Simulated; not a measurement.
## PNO: ¹⁷O NMR of the central transition

Cell: a Materials Project structure (computed, not necessarily an observed phase).

Space group Cc (No. 9); a = 13.5863, b = 4.6842, c = 8.8442 Å, β = 128.77°.

```csv
site,Wyckoff,site symmetry,x,y,z
P1,4a,1,0.4954,0.5057,0.7494
P2,4a,1,0.3435,0.7366,0.8503
P4,4a,1,0.6618,0.7353,0.6492
N7,4a,1,0.4221,0.7307,0.7784
N8,4a,1,0.6005,0.3236,0.9361
N9,4a,1,0.4043,0.3136,0.5653
O13,4a,1,0.5768,0.7155,0.7125
O14,4a,1,0.2849,0.0555,0.8047
O16,4a,1,0.7107,0.0543,0.7041
```

One atom of each set is listed; the run and its k-mesh use a cell of 18 atoms with edges of 7.19, 7.19, 8.84 Å.

All values are calculated (DFT, PBE, plane waves and PAW, scalar-relativistic, 420 eV cutoff, Γ-centred 6×6×4 k-points, Fermi–Dirac smearing 0.02 eV), not measured.

¹⁷O has I = 5/2 and Q = -25.58 mb (Pyykkö 2018); at 9.4 T its Larmor frequency is ν₀ = 54.3 MHz. Only the quadrupole interaction is simulated: positions count from each site's isotropic chemical shift, and shift anisotropy, dipolar and J coupling are left out.

Question: Give C_Q, η, the quadrupolar product P_Q = |C_Q|(1 + η²/3)^½, the second-order isotropic shift and the breadth of the pattern (static powder) for each O site.

Answer: 

| site | first shell | C_Q (MHz) | η | P_Q (MHz) | δ_QIS (ppm) | breadth (kHz) |
| --- | --- | --- | --- | --- | --- | --- |
| O13 | 2 P at 1.57–1.66 Å, angle 147° | -9.30 | 0.24 | 9.39 | -180 | 60.6 |
| O14 | 2 P at 1.59–1.62 Å, angle 142° | -9.15 | 0.37 | 9.36 | -178 | 64.1 |
| O16 | 2 P at 1.58–1.65 Å, angle 140° | -9.30 | 0.39 | 9.54 | -185 | 67.4 |

δ_QIS = −(ν_Q²/30ν₀²)[I(I+1) − 3/4](1 + η²/3) × 10⁶ ppm with ν_Q = 3|C_Q|/[2I(2I−1)]; it falls as 1/B₀² in ppm, and the breadth as 1/B₀ in kHz.

At O13, O14 and O16 V_zz runs parallel to the line that joins its two neighbours (within 2°) in each case.

Time and hardware: the run behind this (18 atoms in its input) took 64 s on one thread of Intel Xeon Platinum 8488C (Sapphire Rapids). Command: `dft run input.yaml --threads 1 --pin off --max-ram 2560MiB --backend cpu --events-out ev --progress --plain --runs-dir out`. The host was shared, so the time is rough. The program was a development build.
